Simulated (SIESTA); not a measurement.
The system is InGaP2.

```
In Ga P
1.0
     2.02737    1.17050    6.63434
    -2.02737    1.17050    6.63434
     0.00000   -2.34101    6.63434
In Ga P
1 1 2
Direct
  0.49975 0.49975 0.49975
  0.99978 0.99978 0.99978
  0.37004 0.37004 0.37004
  0.88043 0.88043 0.88043
```

The cell comes from a database or a generator and needn't be the stable form of this composition.

Base run:

| Item | Value |
| --- | --- |
| Program | SIESTA 5.4.2 |
| Functional | PBE |
| Potentials or basis | PseudoDojo 0.4 standard (PBE files) |
| Basis | DZP (energy shift 0.003 Ry; two zetas on semicore shells) |
| Grid cutoff | 800 Ry |
| Energy shift | 0.003 Ry |
| k mesh | 8 × 8 × 8 |
| Occupations | fermi-dirac, width 0.05 eV |
| Spin | no spin polarisation |

Its results: band gap on the k mesh 0.62 eV, direct; pressure 0.3 GPa; largest force 0.077 eV/Å.

Problem. The run is repeated on the same cell with these changes: functional from PBE to LDA; potentials or basis from PseudoDojo 0.4 standard (PBE files) to PseudoDojo 0.4 standard (LDA files). What comes out?

Solution. Band gap on the k mesh 0.45 eV, direct; pressure -4.3 GPa; largest force 0.098 eV/Å.

Caveats: spin-orbit coupling is left out, which moves the levels of the heavy elements; the basis of atomic orbitals isn't converged, which shifts pressures, moduli and gaps.

Wall times with 4 atoms in the input: LDA band structure, 9.3 min; PBE single point, 9.8 min. They ran on one thread of Arm Neoverse V1. Launch command of the longer: `siesta InGaP2.fdf > InGaP2.out 2>&1`. Each time covers all that its run computed. The hosts were shared with other jobs.
